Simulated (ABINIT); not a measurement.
Crystal: W2C.

```
CELL_PARAMETERS angstrom
3.07005 0.00000 0.00000
-1.53502 2.65874 0.00000
0.00000 0.00000 4.67843
ATOMIC_POSITIONS crystal
W 0.66667 0.33333 0.25367
W 0.33333 0.66667 0.74633
C 0.00000 0.00000 0.00000
```

The cell comes from a database or a generator and needn't be the stable form of this composition.

* Program: ABINIT 10.8.3 (patched build)
* Task: single point
* Functional: PBE
* Potentials or basis: JTH PAW PBE v2.0
* Cutoff: 517 eV
* k mesh: 10 × 10 × 6
* Occupations: fermi-dirac, width 0.05 eV
* Spin: no spin polarisation

On this cell: pressure -1.4 GPa; largest force 0.051 eV/Å; band gap on the k mesh none (metal or under the smearing width).

The same run follows on a disturbed copy (atoms moved at random, drawn with an rms of 0.05 Å):

```xyz
3
Lattice="3.0700 0.0000 0.0000 -1.5350 2.6587 0.0000 0.0000 0.0000 4.6784" Properties=species:S:1:pos:R:3 pbc="T T T"
W     1.5441    0.9189    1.1592
W    -0.0325    1.7448    3.4786
C    -0.0060    0.0098   -0.0064
```

Task: What changes?

Result: The energy (extrapolated to zero smearing) moves by +4.9 meV/atom; pressure -0.5 GPa; largest force 0.487 eV/Å; band gap on the k mesh none (metal or under the smearing width).

Forces on the atoms (eV/Å):
```
W   -0.123 -0.236  0.408
W    0.192  0.352 -0.189
C   -0.070 -0.116 -0.219
```

Stress tensor (GPa, compression positive):
```
-1.86 -0.55 -1.24
-0.55  0.04 -2.09
-1.24 -2.09  0.18
```

Timing: of two timed runs behind this (PBE single point; inputs of 3 atoms), the shorter took 75 s of wall time and the longer 6 min, on one thread of Intel Xeon at 2.7 GHz. Launch command: `abinit run.abi > log 2>&1`. The hosts were shared with other jobs, which can slow a run.
